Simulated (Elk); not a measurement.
# TlI (Pm-3m): one pass on a fine k mesh

Method: LDA, all-electron APW+lo in Elk 11.2.3 with local patches, scalar-relativistic.

The folder already holds the converged ground state.

The species files are Elk's own with the sphere radii set to I 2.6, Tl 2.8 bohr.

Launched as:

```sh
OMP_NUM_THREADS=1 elk
```

Input:

```
tasks
  1
  120

xctype
  3

rgkmax
  5.5

gmaxvr
  14.0

lmaxapw
  9

lmaxo
  7

lmaxi
  2

nrmtscf
  1.5

lradstp
  4

nempty
  21

epspot
  1e-06

epsengy
  0.0001

maxscl
  1

swidth
  0.001

lorbcnd
  .true.

nxlo
  3

sppath
  './'

avec
  7.93307027118 0.00000000000 0.00000000000
  0.00000000000 7.93307027118 0.00000000000
  0.00000000000 0.00000000000 7.93307027118

atoms
  2
  'Tl.in'
  1
  0.000000000000 0.000000000000 0.000000000000   0.000 0.000 0.000
  'I.in'
  1
  0.500000000000 0.500000000000 0.500000000000   0.000 0.000 0.000

ngridk
  12 12 12
```

Output (shortened where marked):

```
| Elk code version 11.2.3 |

All units are atomic (Hartree, Bohr, etc.)

| Ground-state run resuming from STATE.OUT |

Lattice vectors :
   7.933070271       0.000000000       0.000000000
   0.000000000       7.933070271       0.000000000
   0.000000000       0.000000000       7.933070271

Reciprocal lattice vectors :
  0.7920244108       0.000000000       0.000000000
   0.000000000      0.7920244108       0.000000000
   0.000000000       0.000000000      0.7920244108

Unit cell volume      :    499.2567024
Brillouin zone volume :   0.4968390254

Muffin-tin inner radius fraction :   0.1000000000E-01

Nuclei treated as point charges

Species : 1 (Tl)
 parameters loaded from : Tl.in
 name : thallium
 nuclear charge    :   -81.00000000
 electronic charge :    81.00000000
 atomic mass :    372567.9643
 muffin-tin radius :    2.800000000
 number of radial points in muffin-tin :   1049
 inner part over the whole radius :   0.9388339057E-02
 number on inner part of muffin-tin    :    757
 approximate nuclear radius :   0.1043008296E-03
 number of mesh points to nuclear radius :    411
 atomic positions (lattice), magnetic fields (Cartesian) :
[... 80 lines left out ...]

Potential read in from STATE.OUT

| Self-consistent loop started |

| Loop number : 1 |

Reached self-consistent loops maximum

Energies :
 Fermi                       :     0.94198467755956E-01
 sum of occupied eigenvalues :     -16862.347922581
 electron kinetic            :      31033.385179523
 core electron kinetic       :      30609.700093800
 Coulomb                     :     -57877.499301140
 Coulomb potential           :     -47169.448659288
 nuclear-nuclear             :     -2109.5804321026
 electron-nuclear            :     -64399.710276263
 Hartree                     :      8631.7914072256
 Madelung                    :     -34292.774971496
 xc potential                :     -726.28444281559
 exchange                    :     -533.07658681360
 correlation                 :     -13.606324499318
 electron entropic           :    -0.20710667973102E-11
 total energy                :     -27390.797032930

Density of states at Fermi energy :   0.1003430229E-06
 (states/Hartree/unit cell)

Estimated indirect band gap :   0.5310794015E-01
 from k-point 50 to k-point 84
Estimated direct band gap   :   0.6544185539E-01
 at k-point 7

Charges :
 core                        :    98.00000000
 valence                     :    36.00000000
 interstitial                :    3.790953804
 muffin-tins (core leakage)
  species : 1 (Tl)
   atom 1                    :    79.35388099     (  0.3534780780E-04)
  species : 2 (I)
   atom 1                    :    50.85516521     (  0.2029655972E-03)
 total in muffin-tins        :    130.2090462
 total calculated charge     :    133.9997918
 total charge                :    134.0000000
 error                       :   0.2082078964E-03

| Self-consistent loop stopped |

Warning : core states of species 2 leak from the muffin-tin :   0.2029655972E-03
```

The tasks finished; they iterate nothing. With maxscl 1, task 1 only solves the bands in the stored potential.

Levels at named points:

Kohn-Sham levels of an insulating crystal at named points of the k mesh, over the valence maximum; gaps are those on the mesh.

* Band gap: 1.445 eV
* Direct gap: 1.781 eV

```tsv
name	valence level (eV)	valence level next (eV)	conduction level (eV)	conduction level next (eV)
Gamma	-1.048	-1.048	5.676	5.676
X	-0.1007	-0.3852	1.68	4.559
M	-0.2665	-2.894	4.614	4.614
R	-1.762	-1.762	1.445	1.445
```

Keep in mind: basis or tolerance not converged; no spin-orbit coupling on heavy atoms; settings unsound, results are not properties of the crystal.

Cost: 17 s on 1 thread of Arm Neoverse V2, with other jobs on the host, peak memory 0.13 GiB.
